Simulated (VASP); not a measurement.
# InAs (P6_3mc) in VASP: notebook

The runs below take InAs through relaxation of cell and atoms, single point, with PBE.

Everything below comes from runs of VASP 6.6.1. Logs are shortened: lines on timing, memory, paths and dates and some standing lists are left out, and cuts for length are marked.

## Step 1: The crystal as given

The structure is hexagonal, space group P6_3mc (No. 186). The conventional cell has a = 4.311 Å, b = 4.311 Å, c = 7.089 Å, α = 90.00°, β = 90.00°, γ = 120.00°. In (site symmetry 3m) is surrounded by 4 As at 2.64 to 2.65 Å. Around As (site symmetry 3m) lie 4 In at 2.64 to 2.65 Å.

Measurements of this composition are mostly on another form, of space group No. 216.

## Step 2: Relaxation of cell and atoms, PBE

INCAR reads:

```
  ALGO = Normal
  EDIFF = 1E-6
  EDIFFG = -0.005
  ENCUT = 580
  GGA = PE
  IBRION = 2
  ISIF = 3
  ISMEAR = -1
  LASPH = True
  LCHARG = False
  LREAL = False
  LWAVE = False
  NELM = 80
  NSW = 40
  PREC = Accurate
  SIGMA = 0.05
```

KPOINTS reads:

```
k-points
0
Gamma
  7 7 4
```

POSCAR reads:

```
InAs
1.0
    4.3113997005      0.0000000000      0.0000000000
   -2.1556998503      3.7337816665      0.0000000000
    0.0000000000      0.0000000000      7.0887855800
In As
2 2
Direct
    0.3333333333      0.6666666667      0.0005881400
    0.6666666667      0.3333333333      0.5005881400
    0.3333333333      0.6666666667      0.3749118600
    0.6666666667      0.3333333333      0.8749118600
```

Potentials or basis: VASP PAW PBE potentials, release 64 (In, As).

Run with:

```console
$ cat potpaw_PBE.64/In/POTCAR potpaw_PBE.64/As/POTCAR > POTCAR
$ mpirun -np 1 vasp_std > vasp.out
```

OUTCAR:

```text
EDIFF = 1E-6
   EDIFFG = -0.005
   ENCUT = 580
   GGA = PE
   IBRION = 2
   ISIF = 3
   ISMEAR = -1
   LASPH = True
   LREAL = False
   NELM = 80
   NSW = 40
   PREC = Accurate

 ion  position               nearest neighbor table
   1  0.333  0.667  0.001-   4 2.64   4 2.64   4 2.64   3 2.65
   2  0.667  0.333  0.501-   3 2.64   3 2.64   3 2.64   4 2.65
   3  0.333  0.667  0.375-   2 2.64   2 2.64   2 2.64   1 2.65
   4  0.667  0.333  0.875-   1 2.64   1 2.64   1 2.64   2 2.65

  LATTYP: Found a hexagonal cell.
 ALAT       =     4.3113997005
 C/A-ratio  =     1.6441958697

  Lattice vectors:

 A1 = (   4.3113997005,   0.0000000000,   0.0000000000)
 A2 = (  -2.1556998503,   3.7337816665,   0.0000000000)
 A3 = (   0.0000000000,   0.0000000000,   7.0887855800)

Analysis of symmetry for initial positions (statically):
=====================================================================
 Subroutine PRICEL returns:
 Original cell was already a primitive cell.

 Routine SETGRP: Setting up the symmetry group for a
 hexagonal supercell.

 Subroutine GETGRP returns: Found 12 space group operations
 (whereof  6 operations were pure point group operations)
 out of a pool of 24 trial point group operations.

The static configuration has the point symmetry C_3v.
 The point group associated with its full space group is C_6v.

Analysis of symmetry for dynamics (positions and initial velocities):
=====================================================================
 Subroutine PRICEL returns:
 Original cell was already a primitive cell.

 Routine SETGRP: Setting up the symmetry group for a
 hexagonal supercell.

 Subroutine GETGRP returns: Found 12 space group operations
 (whereof  6 operations were pure point group operations)
 out of a pool of 24 trial point group operations.

The dynamic configuration has the point symmetry C_3v.
 The point group associated with its full space group is C_6v.

 Subroutine INISYM returns: Found 12 space group operations
 (whereof  6 operations are pure point group operations),
 and found     1 'primitive' translations

----------------------------------------------------------------------------------------

                                     Primitive cell

  volume of cell :     114.1140

  direct lattice vectors                    reciprocal lattice vectors
     4.311399700  0.000000000  0.000000000     0.231943236  0.133912490  0.000000000
    -2.155699850  3.733781667  0.000000000     0.000000000  0.267824980  0.000000000
     0.000000000  0.000000000  7.088785580     0.000000000  0.000000000  0.141067887

  length of vectors
     4.311399700  4.311399701  7.088785580     0.267824980  0.267824980  0.141067887

  position of ions in fractional coordinates (direct lattice)
     0.333333333  0.666666667  0.000588140
     0.666666667  0.333333333  0.500588140
     0.333333333  0.666666667  0.374911860
     0.666666667  0.333333333  0.874911860

  ion indices of the primitive-cell ions
   primitive index   ion index
                 1           1
                 2           2
                 3           3
                 4           4

----------------------------------------------------------------------------------------

 KPOINTS: k-points

Automatic generation of k-mesh.
 Grid dimensions read from file:
 generate k-points for:    7    7    4

 Generating k-lattice:

  Cartesian coordinates                     Fractional coordinates (reciprocal lattice)
     0.033134748  0.019130356  0.000000000     0.142857143 -0.000000000  0.000000000
     0.000000000  0.038260711  0.000000000     0.000000000  0.142857143  0.000000000
     0.000000000  0.000000000  0.035266972     0.000000000  0.000000000  0.250000000

  Length of vectors
     0.038260711  0.038260711  0.035266972

  Shift w.r.t. Gamma in fractional coordinates (k-lattice)
     0.000000000  0.000000000  0.000000000

 Subroutine IBZKPT returns following result:
 ===========================================

 Found     24 irreducible k-points:

 Following reciprocal coordinates:
            Coordinates               Weight
  0.000000  0.000000  0.000000      1.000000
  0.142857 -0.000000  0.000000      6.000000
  0.285714 -0.000000  0.000000      6.000000
  0.428571  0.000000  0.000000      6.000000
  0.142857  0.142857  0.000000      6.000000
  0.285714  0.142857  0.000000     12.000000
[... 16 lines left out ...]
  0.428571  0.142857  0.500000      6.000000
  0.285714  0.285714  0.500000      6.000000
   k-points           NKPTS =     24   k-points in BZ     NKDIM =     24   number of bands    NBANDS=     12
   number of dos      NEDOS =    301   number of ions     NIONS =      4
   total plane-waves  NPLWV =  72576
   dimension x,y,z NGX =    36 NGY =   36 NGZ =   56
   dimension x,y,z NGXF=    72 NGYF=   72 NGZF=  112
   ions per type =               2   2
   NGX,Y,Z   is equivalent  to a cutoff of  13.88, 13.88, 13.13 a.u.
   NGXF,Y,Z  is equivalent  to a cutoff of  27.76, 27.76, 26.27 a.u.
 SYSTEM =  unknown system
   PREC   = accura    normal or accurate (medium, high low for compatibility)
   ISTART =      0    job   : 0-new  1-cont  2-samecut
   ICHARG =      2    charge: 1-file 2-atom 10-const
   ISPIN  =      1    spin polarized calculation?
   LNONCOLLINEAR =      F non collinear calculations
   LSORBIT =      F    spin-orbit coupling
   LASPH  =      T    aspherical Exc in radial PAW
   ENCUT  =  580.0 eV  42.63 Ry    6.53 a.u.   8.47  8.47 13.92*2*pi/ulx,y,z
   NELM   =     80;   NELMIN=  2; NELMDL= -5     # of ELM steps
   EDIFF  = 0.1E-05   stopping-criterion for ELM
   LREAL  =      F    real-space projection
   EDIFFG = -.5E-02   stopping-criterion for IOM
   NSW    =     40    number of steps for IOM
   IBRION =      2    ionic relax: 0-MD 1-quasi-New 2-CG
   NFREE  =      1    steps in history (QN), initial steepest desc. (CG)
   ISIF   =      3    stress and relaxation
   ISYM   =      2    0-nonsym 1-usesym 2-fastsym
   POTIM  = 0.5000    time-step for ionic-motion
   TEBEG  =    0.0;   TEEND  =   0.0 temperature during run
   PSTRESS=    0.0 pullay stress
   NELECT =      16.0000    total number of electrons
   NUPDOWN=      -1.0000    fix difference up-down
   EMIN   =  10.00;   EMAX   =-10.00  energy-range for DOS
   EFERMI =   0.00;   METHOD = LEGACY
   ISMEAR =    -1;   SIGMA  =   0.05  broadening in eV -4-tet -1-fermi 0-gaus
   EFERMI_NEDOS =   21; number of points for ismear=-14 and -15
   IALGO  =     38    algorithm
   IMIX   =      4    mixing-type and parameters
     AMIX     =   0.40;   BMIX     =  1.00
     AMIX_MAG =   1.60;   BMIX_MAG =  1.00
  volume/ion in A,a.u.               =      28.53       192.52
  Fermi-wavevector in a.u.,A,eV,Ry     =   0.850489  1.607190  9.841513  0.723331
  Thomas-Fermi vector in A             =   1.966474
   LORBIT       =      0    0 simple, 1 ext, 2 COOP (PROOUT), +10 PAW based schemes
   GGA     = PE    functional components
   LHFCALC =     F    Hartree Fock is set to
   AEXX    =    0.0000 exact exchange contribution
   IVDW    =     0    specifies the selected vdW correction
   LEPSILON=     F    determine dielectric tensor
   LRPA    =     F    only Hartree local field effects (RPA)
 conjugate gradient relaxation of ions
 non-spin polarized calculation
  energy-cutoff  :      580.00
  volume of cell :      114.11
 maximum number of plane-waves:      3669
 NGX is ok and might be reduce to    36
   NGX = 17   NGY = 17   NGZ = 27

--------------------------------------- Ionic step        1  -------------------------------------------

 number of electron      16.0000001 magnetization

 Free energy of the ion-electron system (eV)
  ---------------------------------------------------
  ext. energy  EPLUGINS =         0.00000000
  ---------------------------------------------------
  free energy    TOTEN  =       -15.31213157 eV

  energy without entropy =      -15.31091645  energy(sigma->0) =      -15.31152401

------------------------ aborting loop because EDIFF is reached ----------------------------------------

  FORCE on cell =-STRESS in cart. coord.  units (eV):
  Direction    XX          YY          ZZ          XY          YZ          ZX
  --------------------------------------------------------------------------------------
  -------------------------------------------------------------------------------------
  Total        1.9544497      1.9544497      1.8833327     -0.0000000      0.0000000      0.0000000
  in kB       27.4407538     27.4407538     26.4422605     -0.0000000      0.0000000      0.0000000
  external PRESSURE =      27.1079227 kB  Pullay stress =       0.0000000 kB

 VOLUME and BASIS-vectors are now :
 -----------------------------------------------------------------------------
  energy-cutoff  :      580.00
  volume of cell :      114.11
      direct lattice vectors                 reciprocal lattice vectors
     4.311399700  0.000000000  0.000000000     0.231943236  0.133912490  0.000000000
    -2.155699850  3.733781667  0.000000000     0.000000000  0.267824980  0.000000000
     0.000000000  0.000000000  7.088785580     0.000000000  0.000000000  0.141067887
[... 115 lines left out ...]
 POSITION                                       TOTAL-FORCE (eV/Angst)
 -----------------------------------------------------------------------------------
     -0.00000      2.53121      0.00464        -0.000000      0.000000     -0.010210
      2.19209      1.26560      3.60669         0.000000     -0.000000     -0.010210
     -0.00000      2.53121      2.70050         0.000000     -0.000000      0.010210
      2.19209      1.26560      6.30255        -0.000000      0.000000      0.010210
 -----------------------------------------------------------------------------------
    total drift:                               -0.000000      0.000000      0.000492

  FREE ENERGIE OF THE ION-ELECTRON SYSTEM (eV)
  ---------------------------------------------------
  free  energy   TOTEN  =       -15.3580499066 eV

  energy  without entropy=      -15.3567734846  energy(sigma->0) =      -15.35741170

--------------------------------------- Ionic step        5  -------------------------------------------

 number of electron      15.9999999 magnetization

 Free energy of the ion-electron system (eV)
  ---------------------------------------------------
  ext. energy  EPLUGINS =         0.00000000
  ---------------------------------------------------
  free energy    TOTEN  =       -15.35807793 eV

  energy without entropy =      -15.35679964  energy(sigma->0) =      -15.35743878

 E-fermi :   2.7027     XC(G=0):  -8.5265

 val. band max:        2.6768236424   @ k =   0.0000   0.0000   0.0000
 cond. band min:       3.2895043507   @ k =   0.0000   0.0000   0.0000
 fundamental gap:      0.6126807083
 Fermi energy:         2.7027234753

 k-point     1 :       0.0000    0.0000    0.0000
  band No.  band energies     occupation
      1      -8.7324      2.00000
      2      -7.6378      2.00000
      3      -2.7286      2.00000
      4       1.7414      2.00000
      5       1.7414      2.00000
      6       2.1293      1.99998
      7       2.5841      1.82936
      8       2.6768      1.25336
      9       2.6768      1.25336
     10       3.2895      0.00002
     11       6.4246      0.00000
     12       6.4246      0.00000

 k-point     2 :       0.1429   -0.0000    0.0000
  band No.  band energies     occupation
      1      -8.5900      2.00000
      2      -7.5378      2.00000
      3      -2.6680      2.00000
      4       0.5661      2.00000
      5       0.7548      2.00000
      6       1.4533      2.00000
      7       2.3688      1.99749
      8       2.4825      1.97587
      9       3.7756      0.00000
     10       4.3332      0.00000
     11       6.1688      0.00000
     12       6.7561      0.00000
[... 350 lines left out ...]
 POSITION                                       TOTAL-FORCE (eV/Angst)
 -----------------------------------------------------------------------------------
     -0.00000      2.53054      0.00417         0.000000     -0.000000     -0.004517
      2.19151      1.26527      3.60494        -0.000000     -0.000000     -0.004517
     -0.00000      2.53054      2.70000         0.000000      0.000000      0.004517
      2.19151      1.26527      6.30077         0.000000      0.000000      0.004517
 -----------------------------------------------------------------------------------
    total drift:                               -0.000000      0.000000      0.000365

  FREE ENERGIE OF THE ION-ELECTRON SYSTEM (eV)
  ---------------------------------------------------
  free  energy   TOTEN  =       -15.3580779277 eV

  energy  without entropy=      -15.3567996358  energy(sigma->0) =      -15.35743878

 reached required accuracy - stopping structural energy minimisation
```

Wall time 54 s (1 thread of Intel Xeon 6975P-C (Granite Rapids), shared host); peak memory 0.28 GiB.

What came out:

```yaml
Free_energy: -15.3581 eV
Relaxed_volume: 29.95 Å³/atom
Relaxed_cell: a = 4.383 Å, b = 4.383 Å, c = 7.202 Å, α = 90.00°, β = 90.00°, γ = 120.00°
Space_group_after_relaxing_to_0.05_Å: P6_3mc (No. 186)
Energy_gained_by_relaxing: 11.5 meV/atom
Ionic_steps: 5
Pressure_after_relaxing: 0.0 GPa
Largest_force_after_relaxing: 0.005 eV/Å
Band_gap_on_the_k_mesh: none (metal or under the smearing width)
```

Forces in eV/Å, atoms in the order of the input:
```
In   0.000  0.000 -0.005
In   0.000  0.000 -0.005
As   0.000  0.000  0.005
As   0.000  0.000  0.005
```

Step by step:
| step | energy change (eV) | largest force (eV/Å) | pressure (GPa) | volume (Å³) |
| --- | --- | --- | --- | --- |
| 1 | 0.0000 | 0.0114 | 2.71 | 114.11 |
| 2 | -0.0384 | 0.0172 | -0.95 | 122.27 |
| 3 | -0.0459 | 0.0098 | 0.01 | 119.80 |
| 4 | -0.0459 | 0.0102 | -0.03 | 119.92 |
| 5 | -0.0459 | 0.0045 | 0.00 | 119.81 |

Final structure:
```
In As
1.0
     4.38302    0.00000    0.00000
    -2.19151    3.79581    0.00000
     0.00000    0.00000    7.20154
In As
2 2
Direct
  0.33333 0.66667 0.00058
  0.66667 0.33333 0.50058
  0.33333 0.66667 0.37492
  0.66667 0.33333 0.87492
```

Caveat: this crystal is a semiconductor, whose small gap the functional closes, so the metal is an error of the method.

## Step 3: Relaxation of cell and atoms, PBE

INCAR reads:

```
PREC = Accurate
ENCUT = 600
EDIFF = 1E-7
ISMEAR = -1
SIGMA = 0.05
LREAL = False
LASPH = True
NELM = 60
ALGO = Normal
ISIF = 3
LWAVE = False
LCHARG = False
GGA = PE
IBRION = 2
NSW = 60
EDIFFG = -0.005
```

KPOINTS reads:

```
regular mesh
0
Gamma
  7 7 4
```

POSCAR is that of step 2.

Potentials or basis: VASP PAW PBE potentials, release 64 (In_d, As).

Run with:

```console
$ cat potpaw_PBE.64/In_d/POTCAR potpaw_PBE.64/As/POTCAR > POTCAR
$ mpirun -np 1 vasp_std > vasp.out
```

Wall time 2.1 min (1 thread of Intel Xeon 6975P-C (Granite Rapids), shared host); peak memory 0.31 GiB.

The run converged. Its results:

```
Free energy                            : -15.3988 eV
Relaxed volume                         : 29.64 Å³/atom
Relaxed cell                           : a = 4.368 Å, b = 4.368 Å, c = 7.177 Å, α = 90.00°, β = 90.00°, γ = 120.00°
Space group after relaxing (to 0.05 Å) : P6_3mc (No. 186)
Energy gained by relaxing              : 6.8 meV/atom
Ionic steps                            : 5
Pressure after relaxing                : 0.0 GPa
Largest force after relaxing           : 0.003 eV/Å
Band gap on the k mesh                 : none (metal or under the smearing width)
```

Forces in eV/Å, atoms in the order of the input:
```
In   0.000  0.000 -0.003
In   0.000  0.000 -0.003
As   0.000  0.000  0.003
As   0.000  0.000  0.003
```

The path:
| step | energy change (eV) | largest force (eV/Å) | pressure (GPa) | volume (Å³) |
| --- | --- | --- | --- | --- |
| 1 | 0.0000 | 0.0087 | 2.04 | 114.11 |
| 2 | -0.0239 | 0.0125 | -0.64 | 120.21 |
| 3 | -0.0273 | 0.0074 | 0.01 | 118.56 |
| 4 | -0.0273 | 0.0077 | -0.03 | 118.65 |
| 5 | -0.0273 | 0.0033 | 0.00 | 118.56 |

Final structure:
```cif
data_structure
_symmetry_space_group_name_H-M 'P 1'
_symmetry_Int_Tables_number 1
_cell_length_a 4.3675
_cell_length_b 4.3675
_cell_length_c 7.1771
_cell_angle_alpha 90.000
_cell_angle_beta 90.000
_cell_angle_gamma 120.000
_cell_volume 118.56
loop_
_atom_site_label
_atom_site_type_symbol
_atom_site_fract_x
_atom_site_fract_y
_atom_site_fract_z
_atom_site_occupancy
In1 In 0.33333 0.66667 0.00058 1
In2 In 0.66667 0.33333 0.50058 1
As1 As 0.33333 0.66667 0.37492 1
As2 As 0.66667 0.33333 0.87492 1
```

Levels at points of the mesh, in eV from the Fermi level:
| k point | band 15 | band 16 | band 17 | band 18 | band 19 | band 20 | band 21 | band 22 |
| --- | --- | --- | --- | --- | --- | --- | --- | --- |
| (0.00, 0.00, 0.00) | -0.98 | -0.56 | -0.12 | -0.02 | -0.02 | 0.58 | 3.70 | 3.70 |
| (0.00, 0.00, 0.50) | -0.55 | -0.55 | -0.55 | -0.55 | 1.09 | 1.09 | 4.32 | 4.32 |

Caveat: this crystal is a semiconductor, whose small gap the functional closes, so the metal is an error of the method.

[end of part 1 of 2]
